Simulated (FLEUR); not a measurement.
Crystal: BeSe.

```
CELL_PARAMETERS angstrom
0.00000 2.53500 2.53500
2.53500 0.00000 2.53500
2.53500 2.53500 0.00000
ATOMIC_POSITIONS crystal
Se 0.75000 0.75000 0.75000
Be 0.00000 0.00000 0.00000
```

```yaml
Program: FLEUR MaX-R8.1 (later development tree)
Task: single point
Functional: PBE
Potentials_or_basis: all-electron
Basis: FLAPW
Kmax: 4.64 1/bohr
k_mesh: 9 × 9 × 9
Occupations: fermi-dirac, width 0.05 eV
Spin: no spin polarisation
Gmax: 14.4 1/bohr
Muffin-tin_radii: Se 2.11, Be 1.61 bohr
lmax: Se 9, Be 8
Local_orbitals_a_species: Se 4, Be 3
Max_iterations: 60
Mixing_factor: 0.05
Mixer: Anderson
Mixer_history: 15
Density_convergence: 1e-05 me/bohr^3
```

On this cell: largest force zero by symmetry; band gap on the k mesh 2.62 eV, indirect (least direct gap 4.70 eV).

The same run follows on a disturbed copy (atoms moved at random, drawn with an rms of 0.05 Å):

```
Se Be
1.0
     0.00000    2.53500    2.53500
     2.53500    0.00000    2.53500
     2.53500    2.53500    0.00000
Se Be
1 1
Direct
  0.74713 0.76402 0.73614
  0.00080 0.99373 0.99861
```

Task: What changes?

Result: The energy moves by +7.8 meV/atom; largest force 0.487 eV/Å; band gap on the k mesh 2.38 eV, indirect (least direct gap 4.46 eV).

Forces in eV/Å, atoms in the order of the input:
```
Se  -0.122  0.327 -0.339
Be   0.122 -0.327  0.339
```

Caveats: an odd mesh through Γ misses points on the zone boundary, where band edges often lie.

Of two timed runs behind this (PBE single point; inputs of 2 atoms), the shorter took 68 s of wall time and the longer 15 min, on one thread of Arm Neoverse V1. Launch command: `inpgen -f crystal.txt -profile fastHighL; fleur_MPI`. The hosts were shared with other jobs, which can slow a run.
